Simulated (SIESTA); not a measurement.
TiS2 under changes of volume

One of the cells (19.139 Å³/atom); the others are scaled copies at fixed shape and fractional positions:

```
CELL_PARAMETERS angstrom
3.41200 0.00000 0.00000
-1.70600 2.95488 0.00000
0.00000 0.00000 5.69500
ATOMIC_POSITIONS crystal
Ti 0.00000 0.00000 0.00000
S 0.66667 0.33333 0.75000
S 0.33333 0.66667 0.25000
```

| Property | Result |
| --- | --- |
| Program | SIESTA 5.4.2 |
| Functional | LDA |
| Potentials or basis | PseudoDojo 0.4 standard (LDA files) |
| Basis | DZP (energy shift 0.003 Ry; two zetas on semicore shells) |
| Grid cutoff | 800 Ry |
| Energy shift | 0.003 Ry |
| k mesh | 9 × 9 × 5 |
| Occupations | fermi-dirac, width 0.05 eV |
| Spin | no spin polarisation |

| volume (Å³/atom) | energy over the lowest point (meV/atom) | pressure (GPa) | largest force (eV/Å) |
| --- | --- | --- | --- |
| 17.991 | 0.00 | 0.8 | 0.533 |
| 18.374 | 0.94 | -1.5 | 0.273 |
| 18.756 | 7.12 | -3.6 | 0.029 |
| 19.139 | 18.06 | -5.5 | 0.198 |
| 19.522 | 33.26 | -7.2 | 0.406 |
| 19.905 | 52.28 | -8.7 | 0.602 |
| 20.287 | ? | ? | ? |

Question: What does the run at 20.287 Å³/atom give?

Answer: Energy over the lowest point 74.75 meV/atom; pressure -10.1 GPa; largest force 0.784 eV/Å.

Worked out: A Birch-Murnaghan fit of order 3 (a polynomial in V^(-2/3)) to the other rows has its minimum at 18.12 Å³/atom with B0 = V·E''(V) = 112 GPa and B' = 4.1 at fixed shape and positions, which overstates the stiffness. It gives 74.68 meV/atom at 20.287 Å³/atom, against the run's 74.75, and -dE/dV = -10.1 GPa, against -10.1.

Energies are extrapolated to zero smearing.

Caveats: the basis of atomic orbitals isn't converged, which shifts pressures, moduli and gaps.

Time and hardware: 7 timed runs behind this (LDA single point; inputs of 3 atoms) took 1.8 to 2.2 min of wall time each (median 2.2 min), on one thread of Intel Xeon at 2.5 GHz (Skylake/Cascade Lake). Launch command of the longest: `siesta < TiS2.fdf > TiS2.out 2>&1`. The hosts were shared with other jobs, which can slow a run.
